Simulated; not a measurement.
**A run on Ti$_{2}$Co that went wrong**

Intended: Ti$_{2}$Co, r2SCAN, plane waves and PAW. The input:

```yaml
crystal:
  lattice:
    - [0.0, 3.365, 3.365]
    - [3.365, 0.0, 3.365]
    - [3.365, 3.365, 0.0]
  atoms:
    - { symbol: Ti, position: [0.125, 0.125, 0.125] }
    - { symbol: Ti, position: [0.625, 0.125, 0.125] }
    - { symbol: Ti, position: [0.125, 0.125, 0.625] }
    - { symbol: Ti, position: [0.125, 0.625, 0.125] }
    - { symbol: Co, position: [0.5, 0.5, 0.5] }
    - { symbol: Co, position: [0.75, 0.75, 0.75] }
basis:
  ecutwfc: 500
kpoints:
  mp_grid: { grid: [10, 10, 10] }
hamiltonian:
  xc: r2scan
scf:
  occupations: { method: gaussian, width: 0.1 }
  max_iter: 81
output:
  forces: true
  stress: true
  eigenvalues: true
magnetization:
  spin_polarized: true
  initial_magnetization: 8.0
  spin_locking: { lock_magnetization: hard }
```

Command:

```bash
dft run input.yaml --threads 1 --pin off --max-ram 2560MiB --backend cpu --events-out ev --progress --plain --runs-dir out
```

Output, shortened (HF is the Harris–Foulkes energy, dr2 the density residual in eV):

```text
Starting moments: Σ|m| = 8 μB on 6 of 6 sites
SCF iter   1: HF=-20269.250968 eV  Δρ=8.09e-2 (↑3.43e-2 ↓8.09e-2) dr2=5.10e0  dr2_τ=9.11e-2  dr2_m=1.35e0  M=8.000 μB ∫|m|=8.030 μB
spin=Collinear: Kerker preconditioning applied to the charge; magnetization (m = ρ↑ − ρ↓) channel mixes plain (no charge-response kernel on spin).
SCF iter   2: HF=-20271.410075 eV  Δρ=2.21e-2 (↑1.82e-2 ↓2.21e-2) dr2=1.10e0  dr2_τ=2.20e-2  dr2_m=9.23e-2  M=8.000 μB ∫|m|=8.118 μB  κ⁻¹=1.0e0(r=1)
SCF iter   3: HF=-20273.632380 eV  Δρ=1.19e-2 (↑1.17e-2 ↓1.19e-2) dr2=5.44e-1  dr2_τ=3.26e-3  dr2_m=8.20e-3  M=8.000 μB ∫|m|=8.194 μB  κ⁻¹=2.7e-2(r=2)
SCF iter   4: HF=-20275.136890 eV  Δρ=8.29e-3 (↑7.36e-3 ↓8.29e-3) dr2=2.52e-1  dr2_τ=1.71e-3  dr2_m=2.13e-3  M=8.000 μB ∫|m|=8.229 μB  κ⁻¹=8.2e-3(r=3)
   ...
SCF 1 converged in 19 iterations: F = -20275.493979 eV  dr2 = 3.22e-8
Symmetry: 12 space group operations
k-points: 116 of 1000
Initial density: read from a saved state, or passed on in memory by an earlier SCF of this step, an earlier step, the calling program or the single point that the run made first
Starting moments: Σ|m| = 8 μB on 6 of 6 sites; this step starts from the density that it was given
spin=Collinear: Kerker preconditioning applied to the charge; magnetization (m = ρ↑ − ρ↓) channel mixes plain (no charge-response kernel on spin).
SCF iter   2: HF=-20275.493979 eV  Δρ=4.60e-5 (↑1.75e-5 ↓4.60e-5) dr2=2.93e-6  dr2_τ=1.14e-8  dr2_m=1.44e-7  M=8.000 μB ∫|m|=8.201 μB
SCF iter   3: HF=-20275.493979 eV  Δρ=4.04e-5 (↑5.69e-6 ↓4.04e-5) dr2=9.37e-7  dr2_τ=8.10e-9  dr2_m=2.56e-7  M=8.000 μB ∫|m|=8.201 μB  κ⁻¹=1.0e0(r=1)
SCF iter   4: F=-20275.493979 eV  HF=-20275.493979 eV  Δρ=2.00e-6 (↑1.39e-6 ↓2.00e-6) dr2=7.63e-9  dr2_τ=1.82e-10  dr2_m=1.93e-10  M=8.000 μB ∫|m|=8.201 μB
SCF 2 converged in 4 iterations: F = -20275.493979 eV  dr2 = 7.63e-9
this state was not tested for a lower state beside it, because the mixer in use, unlike msr1, does not test its closes by its own steps (another_mixer; see scf.mixing.algorithm and scf.lower_state_search)
SCF converged after 19 iterations
Magnetization: 8.0000 μB (45.0000 up, 37.0000 down)
Absolute magnetization: 8.2014 μB (∫|ρ↑−ρ↓|, with the PAW one-centre terms)
Per-site moments (μB) at R_I (Å): [(0.8121, 0.9815), (0.8121, 0.9815), (0.8121, 0.9815), (0.8121, 0.9815), (1.9682, 1.1509), (1.9682, 1.1509)]
Free energy (F): -20275.493979 eV
E sigma→0 (E₀):  -20275.473962 eV
Entropy (-TS):   -0.040035 eV (-6.672 meV/atom)
Fermi energy:    17.679927 (↑ 18.271974, ↓ 17.087879) eV
--- Forces (eV/Å), atoms counted from 1 ---
  atom   1  Ti     0.00000000     0.00000000     0.00000000
  atom   2  Ti     0.00000000    -0.00000000    -0.00000000
  atom   3  Ti     0.00000000    -0.00000000    -0.00000000
  atom   4  Ti     0.00000000    -0.00000000    -0.00000000
  atom   5  Co     0.00000000    -0.00000000     0.00000000
  atom   6  Co     0.00000000     0.00000000     0.00000000
--- Stress (GPa, compression-positive) ---
       33.031551       0.000000       0.000000
        0.000000      33.031551       0.000000
       -0.000000      -0.000000      33.031551
  P = ⅓ Tr σ = 33.0316 GPa (330.316 kbar)
```

**Question.** The run finished without an error. What is wrong all the same?

**Answer.** The fault is a total moment locked at a wrong value. The lock holds the cell at a moment that isn't its own. The cure is the lock released.

Mended input, as a difference (which also takes the iteration limit of the reference run):

```diff
 crystal:
   atoms:
-    - { symbol: Ti, position: [0.125, 0.125, 0.125] }
-    - { symbol: Ti, position: [0.625, 0.125, 0.125] }
-    - { symbol: Ti, position: [0.125, 0.125, 0.625] }
-    - { symbol: Ti, position: [0.125, 0.625, 0.125] }
-    - { symbol: Co, position: [0.5, 0.5, 0.5] }
-    - { symbol: Co, position: [0.75, 0.75, 0.75] }
+    - { symbol: Ti, position: [0.125, 0.125, 0.125], spin: 0.27 }
+    - { symbol: Ti, position: [0.625, 0.125, 0.125], spin: 0.27 }
+    - { symbol: Ti, position: [0.125, 0.125, 0.625], spin: 0.27 }
+    - { symbol: Ti, position: [0.125, 0.625, 0.125], spin: 0.27 }
+    - { symbol: Co, position: [0.5, 0.5, 0.5], spin: 1.55 }
+    - { symbol: Co, position: [0.75, 0.75, 0.75], spin: 1.55 }
 scf:
-  max_iter: 81
 magnetization:
-  initial_magnetization: 8.0
-  spin_locking: { lock_magnetization: hard }
```

The mended run converges, with site moments (μB) Ti +0.17 (×4), Co +1.44 (×2), no gap. The faulty run's energy lay 200 meV per atom higher. The faulty run also carried warnings: locked moment state unchecked; stability check not made.

The mended run took 79 s on 1 thread of AMD EPYC 7R43 64-Core Processor (Zen 3), on a shared host, peak memory 0.87 GiB.